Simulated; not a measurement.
InRh:

```
In Rh
1.0
     3.19600    0.00000    0.00000
     0.00000    3.19600    0.00000
     0.00000    0.00000    3.19600
In Rh
1 1
Direct
  0.50000 0.50000 0.50000
  0.00000 0.00000 0.00000
```

Base run:

```yaml
Program: an electronic-structure code
Functional: RPBE
Potentials_or_basis: built-in PAW
Cutoff: "420 eV (not typed: the program's choice for these potentials)"
k_mesh: 8 × 8 × 8
Occupations: fermi-dirac, width 0.05 eV
Spin: no spin polarisation
```

Its results: band gap on the k mesh none (metal or under the smearing width); pressure 10.1 GPa.

Question: The run is repeated on the same cell with these changes: functional from RPBE to PBE. What comes out?

Answer: Band gap on the k mesh none (metal or under the smearing width); pressure 6.3 GPa.

PBE binds more tightly than RPBE, so the same cell stands under less pressure.

Caveats: spin-orbit coupling is left out, which moves the levels of the heavy elements; the PAW data sets come from PBE, with cores solved anew for the run's functional, which leaves a small shift of forces and pressure (some runs).

Wall-clock times with 2 atoms in the input: PBE band structure, 3.2 s; RPBE band structure, 3.5 s. They ran on 2 threads of Intel Xeon at 2.5 GHz (Skylake/Cascade Lake). Each time covers all that its run computed. The hosts were shared with other jobs. The program was a development build.
